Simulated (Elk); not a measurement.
**Convergence of TlBr**

```
Tl Br
1.0
     3.99991    0.00000    0.00000
     0.00000    3.99991    0.00000
     0.00000    0.00000    3.99991
Tl Br
1 1
Direct
  0.00000 0.00000 0.00000
  0.50000 0.50000 0.50000
```

Atom numbers follow the list: Tl1, Br2.

The conventional cell has a = 4.000 Å, b = 4.000 Å, c = 4.000 Å, α = 90.00°, β = 90.00°, γ = 90.00°. Tl (atom 1) is surrounded by 8 Br at 3.46 Å. Br (atom 2) has 8 Tl at 3.46 Å as nearest neighbours.

Structure from Materials Project entry mp-22875 (possibly hypothetical), not relaxed further.

No spin–orbit coupling, which matters for the heavy atoms here.

Sphere radii of the base run: Tl 2.80, Br 2.40 bohr.

Computed with Elk 11.2.3 with local patches, DFT, PBE, all-electron APW+lo, Dirac cores, scalar-relativistic bands.

Sampling and basis: a Γ-centred 6×6×6 k mesh, Fermi–Dirac smearing of 0.0136 eV, R·Kmax = 8 on the mean sphere radius, lmax = 10, no spin polarisation; no run of a second program bears this one out, and levels, gaps and moments can depend on Elk's basis and start. One setting is then changed at a time.

The energy still moves near the base value, so the base itself isn't converged in absolute energy; differences converge sooner.

| rgkmax | free energy less the base's (meV/atom) | gap on the mesh (eV) | Tl1 1s below the valence-band top (eV) | charge in the sphere of Tl1 (e) | loops | basis size at Γ |
| --- | --- | --- | --- | --- | --- | --- |
| 8.0 (base) | 0.0 | 1.904 | 85486.85 | 79.389 | 17 | 240 |
| 7 | ? | 1.901 | 85486.84 | 79.383 | 17 | 184 |
| 4.5 | ? | 1.976 | 85485.86 | 79.273 | 17 | 70 |

(1) What belongs in the row "4.5", column "free energy less the base's (meV/atom)"?

(2) Fill in "free energy less the base's (meV/atom)" for the row "7".

Results:

(1) 3689.

(2) 110.

Timing: 3 timed runs behind this (inputs of 2 atoms) took 24 to 55 s of wall time each, on one thread (processor not recorded).
